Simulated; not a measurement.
CaF2 (Fm-3m), random displacements

Method: DFT r2SCAN, scalar-relativistic, plane waves, PAW. The runs took a 500 eV cutoff, a Γ-centred 4×4×4 mesh and Gaussian smearing (0.05 eV). No spin polarisation. Energies are free energies at this smearing, counted from the undisturbed cell; pressure is positive in compression.

Zero of the scan (as given, not relaxed at this level):

```
CELL_PARAMETERS angstrom
5.46250 0.00000 0.00000
0.00000 -5.46250 0.00000
0.00000 0.00000 -5.46250
ATOMIC_POSITIONS crystal
Ca 0.00000 0.50000 0.50000
Ca 0.50000 0.00000 0.50000
Ca 0.50000 0.50000 0.00000
Ca 0.00000 0.00000 0.00000
F 0.25000 0.25000 0.25000
F 0.75000 0.75000 0.25000
F 0.75000 0.25000 0.75000
F 0.25000 0.75000 0.75000
F 0.75000 0.75000 0.75000
F 0.25000 0.25000 0.75000
F 0.25000 0.75000 0.25000
F 0.75000 0.25000 0.25000
```

The atoms are displaced (Å, in the unstrained cell):

| atom | ux | uy | uz |
| --- | --- | --- | --- |
| Ca1 | 0.255 | 0.023 | -0.083 |
| Ca2 | 0.061 | 0.143 | 0.151 |
| Ca3 | 0.388 | 0.077 | 0.113 |
| Ca4 | -0.007 | 0.078 | -0.170 |
| F5 | 0.117 | 0.014 | 0.258 |
| F6 | 0.009 | 0.120 | -0.178 |
| F7 | -0.304 | -0.324 | -0.164 |
| F8 | 0.088 | -0.032 | 0.160 |
| F9 | 0.213 | -0.125 | 0.090 |
| F10 | -0.568 | 0.041 | -0.040 |
| F11 | -0.072 | -0.186 | 0.020 |
| F12 | -0.182 | 0.171 | -0.158 |

Strain (Voigt, engineering shear): (-0.0338, 0.0173, -0.0033, -0.0191, 0.0073, 0.0178).

What are the energy change, the stress and the forces?

ΔE = 441.2 meV/atom; stress (xx, yy, zz, yz, xz, xy; compression positive) (13.82, 14.72, 17.86, 8.67, 4.76, 4.99) GPa; gap on the mesh 7.37 eV.
| atom | Fx (eV/Å) | Fy | Fz |
| --- | --- | --- | --- |
| Ca1 | -1.23 | -0.78 | 1.82 |
| Ca2 | -0.94 | -0.16 | -1.68 |
| Ca3 | -7.99 | -9.77 | -10.74 |
| Ca4 | -0.38 | -0.54 | 0.89 |
| F5 | -0.55 | -0.63 | -1.01 |
| F6 | 0.48 | 0.47 | 0.99 |
| F7 | 6.10 | 10.05 | 10.80 |
| F8 | 0.76 | 0.14 | -1.09 |
| F9 | -0.42 | 0.00 | -0.70 |
| F10 | 1.42 | 0.86 | -0.13 |
| F11 | 0.49 | 1.45 | -0.07 |
| F12 | 2.27 | -1.09 | 0.93 |

Cost: 1 run of about 1.2 core-minutes, on Arm Neoverse V2 (shared hosts).